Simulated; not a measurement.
Working through a convergence test of the plane-wave cutoff of LaSe, space group Pm-3m

Program: the DFT code, driven from Python.

Run as a notebook:

In [1]:
```python
import warnings

import dft as az
from tabulate import tabulate

warnings.simplefilter("ignore", az.DeckWarning)
```

In [2]:
```python
crystal = (
    az.Lattice.of([3.713578, 0.0, 0.0], [0.0, 3.713578, 0.0], [0.0, 0.0, 3.713578])
    .atom("La", [0.0, 0.0, 0.0])
    .atom("Se", [0.5, 0.5, 0.5])
)
```

In [3]:
```python
calc = crystal.calculation()
calc = calc.kpoints(6)
calc = calc.occupations("cold", width=0.05).functional("lda")
calc = calc.mixing("broyden")
calc = calc.scf(tolerance=1e-08, extra_bands=12)
```

In [4]:
```python
rows = []
for value in [300, 375, 450, 525, 600]:
    r = calc.basis(value).run(threads=1).report
    rows.append((value, r["free_energy_ev"] / len(r["lattice"]["sites"]), r["n_iterations"], r["n_pw"]))
```

In [5]:
```python
print(tabulate(rows, headers=["cutoff (eV)", "F/atom (eV)", "iterations", "plane waves"], floatfmt=".4f", tablefmt="plain"))

# the last row is the reference
for row in rows[:-1]:
    shift = 1000 * (row[1] - rows[-1][1])
    print(f"{row[0]}: {shift:+.2f} meV/atom" + ("  (within 5 meV)" if abs(shift) < 5 else ""))
```
```text
  cutoff (eV)    F/atom (eV)    iterations    plane waves
          300     -5731.4804             8            619
          375     -5731.5126             8            847
          450     -5731.5137             7           1141
          525     -5731.5140             7           1365
          600     -5731.5140             7           1743
300: +33.64 meV/atom
375: +1.47 meV/atom  (within 5 meV)
450: +0.35 meV/atom  (within 5 meV)
525: +0.07 meV/atom  (within 5 meV)
```

From 375 eV on it stays within 5 meV an atom of the value at 600 eV; the first row (300 eV) is off by 33.6 meV and the last but one by 0.07 meV. The energy falls steadily, as expected when plane waves are added.

Reading the output:
- For a metal this k-point mesh is coarse: on a finer one energies can move by several to tens of meV an atom and pressures by half a GPa or more, differences at one mesh by less.
- The structure comes from a database of computed cells and needn't be a stable or known phase.
- Shifts are counted from the last row, which is itself no proven limit.
- The script silences the warnings on its input, which a real study should read.
- It ran for 9.1 s on 1 thread of Intel(R) Xeon(R) Platinum 8259CL CPU @ 2.50GHz (Skylake/Cascade Lake), with other jobs on the host, peak memory 0.43 GiB.
